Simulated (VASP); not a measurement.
Runs of VASP 6.6.1 on SnS2 (Berndtite-2T). The structure is trigonal, space group P-3m1 (No. 164). Conventional cell: a = 3.639 Å, b = 3.639 Å, c = 5.868 Å, α = 90.00°, β = 90.00°, γ = 120.00°. Sn (site symmetry -3m) has 6 S at 2.56 Å as nearest neighbours. S (site symmetry 3m) has 3 Sn at 2.56 Å as nearest neighbours. 

```csv
task,potentials or basis,cell,cutoff (eV),smearing,gap on the mesh (eV),pressure (GPa),largest force (eV/Å)
band structure,"VASP PAW PBE potentials, release 54 (Sn_d, S)",as given,520,fermi-dirac 0.05 eV,1.48,4.2,0.24
relaxation of cell and atoms,"VASP PAW PBE potentials, release 54 (Sn, S)",relaxed,580,fermi-dirac 0.05 eV,1.54,0.0,-
band structure,"VASP PAW PBE potentials, release 54 (Sn, S)",as given,500,fermi-dirac 0.05 eV,1.48,-,-
single point,"VASP PAW PBE potentials, release 64 (Sn_d, S)",as given,520,gaussian 0.029 eV,1.48,4.2,0.24
band structure,"VASP PAW PBE potentials, release 64 (Sn_d, S_h)",as given,900,fermi-dirac 0.05 eV,(a),-,-
```

Alike in all rows: level PBE; no spin polarisation; k mesh 8 × 8 × 5.

Q: Fill in the values left out.

A: (a) 1.47.

Caveats: spin-orbit coupling is left out, which moves the levels of the heavy elements; this functional lacks dispersion, which binds the layers, so the pressure and a relaxed spacing across them are unreliable (some runs); an odd mesh through Γ misses points on the zone boundary, where band edges often lie (some runs); this functional lacks dispersion, which binds the layers, so the pressure and a relaxed spacing across them are unreliable, and here the layers came unbound (some runs).

A k mesh can miss the band edges, and the runs leave out spin-orbit coupling on Sn.

The runs don't all hold the same shells in valence.

Wall times with 3 atoms in the input: PBE single point, 38 s; PBE band structure (3 runs), 77 s to 5 min each; PBE cell relaxation, 11 min. They ran on one MPI rank of Intel Xeon Platinum 8375C (Ice Lake). Launch command: `mpirun -np 1 vasp_std > vasp.out`. The times give a sense of scale, and aren't a controlled comparison. The hosts were shared, so the times are rough.
